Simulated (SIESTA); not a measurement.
ThS:

```
Th S
1.0
     0.00000    2.84100    2.84100
     2.84100    0.00000    2.84100
     2.84100    2.84100    0.00000
Th S
1 1
Direct
  0.00000 0.00000 0.00000
  0.50000 0.50000 0.50000
```

```yaml
Program: SIESTA 5.4.2
Task: relaxation of cell and atoms
Functional: PBE
Potentials_or_basis: unnamed code (PBE files)
Basis: DZP (energy shift 0.002 Ry; radii capped at 9.5 bohr)
Grid_cutoff: 800 Ry
Energy_shift: 0.002 Ry
k_mesh: 6 × 6 × 6
Occupations: fermi-dirac, width 0.05 eV
Spin: no spin polarisation
```

At the start: pressure 12.5 GPa; volume 22.93 Å³/atom.

Problem. Where does the relaxation end?

Solution. Over 4 steps the energy falls by 92.1 meV/atom and the volume is 25.52 Å³/atom (+11.3 %); space group Fm-3m (No. 225, to 0.05 Å).

Step by step:
```tsv
step	energy change (eV)	largest force (eV/Å)	pressure (GPa)	volume (Å³)
1	0.0000	0.0000	12.54	45.86
2	-0.0285	0.0000	10.93	46.27
3	-0.1660	0.0000	3.75	49.31
4	-0.1842	0.0000	-0.02	51.04
```

Final structure:
```
Th S
1.0
     0.00003    2.94418    2.94418
     2.94418    0.00003    2.94418
     2.94418    2.94418    0.00003
Th S
1 1
Direct
  0.00000 0.00000 0.00000
  0.50000 0.50000 0.50000
```

Caveat: semicore shells carry a single zeta, which can move pressures by several GPa and volumes by a few percent; the volume moved by +11 % from the deposited cell, more than functionals usually miss; the basis of atomic orbitals isn't converged, which shifts pressures, moduli and gaps.

Cost: the PBE cell relaxation behind this (2 atoms in its input) took 4.5 min (wall time) on one thread of Arm Neoverse V1. The command was `siesta < ThS.fdf > ThS.out 2>&1`. The host was shared with other jobs, which can slow a run.
